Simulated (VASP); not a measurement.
# AlP: relaxation of the cell

AlP, F-43m (no. 216), 2 atoms in the cell. AM05; PAW potentials P_GW, Al_GW (PBE set).

What the run is for: choice of potentials; Relaxation passes: 2.

## Input

INCAR.step1:
```
GGA      = AM             # functional
ISMEAR   = 0              # smearing method
SIGMA    = 0.03           # smearing width, eV
LWAVE    = F              # write WAVECAR
LCHARG   = F              # write CHGCAR
NSW      = 60             # ionic steps
PREC     = Accurate       # precision mode
LASPH    = T              # aspherical terms in the spheres
LREAL    = F              # projectors in reciprocal space
ALGO     = Normal         # electronic algorithm
EDIFF    = 1E-7           # SCF threshold, eV
NELM     = 120            # most SCF steps
GGA_COMPAT= F            
IBRION   = 2              # ionic algorithm
ISIF     = 3              # what is computed and relaxed
EDIFFG   = -0.005         # ionic threshold
NELMIN   = 4            
ENCUT    = 500            # plane-wave cutoff, eV
EFERMI   = MIDGAP        
```

INCAR.step3, as INCAR.step1 but for:
```
- NSW = 60
- IBRION = 2
- ISIF = 3
- EDIFFG = -0.005
- NELMIN = 4
+ ISIF = 2
```

KPOINTS:
```
k-points
0
Gamma
  7 7 7
```

POSCAR.step1:
```
AlP
1.0
    0.0000000000      2.7255000000      2.7255000000
    2.7255000000      0.0000000000      2.7255000000
    2.7255000000      2.7255000000      0.0000000000
P Al
1 1
Direct
    0.7500000000      0.7500000000      0.7500000000
    0.0000000000      0.0000000000      0.0000000000
```

Commands (each step's output is kept before the next begins):
```
cat potpaw_PBE.64/P_GW/POTCAR potpaw_PBE.64/Al_GW/POTCAR > POTCAR
cp INCAR.step1 INCAR
cp POSCAR.step1 POSCAR
mpirun -np 1 vasp_std > vasp.out
cp CONTCAR POSCAR
mpirun -np 1 vasp_std > vasp.out
cp CONTCAR POSCAR
cp INCAR.step3 INCAR
mpirun -np 1 vasp_std > vasp.out
```

## Result

- Volume (A^3): 41.015
- Pressure left (GPa): 0.00
- Ionic steps: 4
- SCF steps in all: 53

Ionic steps (each pass sets up its plane waves anew for its first cell):

| Pass | Step | Energy (eV) | Volume (A^3/atom) | Pressure (GPa) | SCF steps |
|---|---|---|---|---|---|
| 1 | 1 | -10.61223 | 20.2460 | 1.13 | 13 |
| 1 | 2 | -10.61340 | 20.6677 | -0.66 | 7 |
| 1 | 3 | -10.61406 | 20.5075 | 0.00 | 7 |
| 2 | 4 | -10.61413 | 20.5075 | 0.00 | 13 |

The volume after each pass is 20.5075, 20.5075 A^3/atom.

VASP 6.6.1 took 61 s on 1 core (AMD EPYC 7R43 (Zen 3)), a shared host.
